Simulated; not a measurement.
## CuO: relaxation of cell and atoms with PBE

The system is CuO.

```
Cu O
1.0
     0.00000   -2.11656   -2.11656
    -2.11656    0.00000   -2.11656
     2.11656    2.11656   -4.23312
Cu O
2 2
Direct
  0.50389 0.47699 0.48801
  0.00389 0.97699 0.98801
  0.74611 0.77301 0.76199
  0.24611 0.27301 0.26199
```

The cell comes from a database or a generator and needn't be the stable form of this composition.

- Program: an electronic-structure code
- Task: relaxation of cell and atoms
- Functional: PBE
- Potentials or basis: all-electron LAPW, scalar-relativistic
- Basis error allowed: 0.002 eV/atom
- k mesh: 8 × 8 × 5
- Occupations: fermi-dirac, width 0.05 eV
- Spin: no spin polarisation

```json
{
 "Relaxed volume": "9.55 Å³/atom",
 "Relaxed cell": "a = 3.003 Å, b = 3.002 Å, c = 5.184 Å, α = 73.21°, β = 73.24°, γ = 60.07°",
 "Space group after relaxing (to 0.05 Å)": "Fm-3m (No. 225)",
 "Energy gained by relaxing": "60.2 meV/atom",
 "Ionic steps": "6",
 "Pressure after relaxing": "0.0 GPa"
}
```

The path:
```tsv
step	energy change (eV)	largest force (eV/Å)	volume (Å³)
1	0.0000	1.2275	37.93
2	-0.0787	0.9870	38.21
3	-0.2320	0.0721	37.66
4	-0.2409	0.0022	38.19
5	-0.2409	0.0001	38.20
6	-0.2409	0.0001	38.20
```

Final structure:
```
Cu O
1.0
     0.00085   -2.12567   -2.12191
    -2.12423    0.00085   -2.12191
     2.11405    2.11549   -4.23449
Cu O
2 2
Cartesian
  -0.0047 -0.0047 -4.2392
  -0.0102 2.1164 -6.3564
  -0.0070 -0.0070 -6.3587
  -0.0023 -0.0023 -2.1196
```

It took 16 min on 2 threads of AMD EPYC 7571, with other jobs on the host, peak memory 0.9 GiB.

Caveat: the k mesh is thin for a metal, which can move the energy by tens of meV per atom; the run has no spin polarisation.
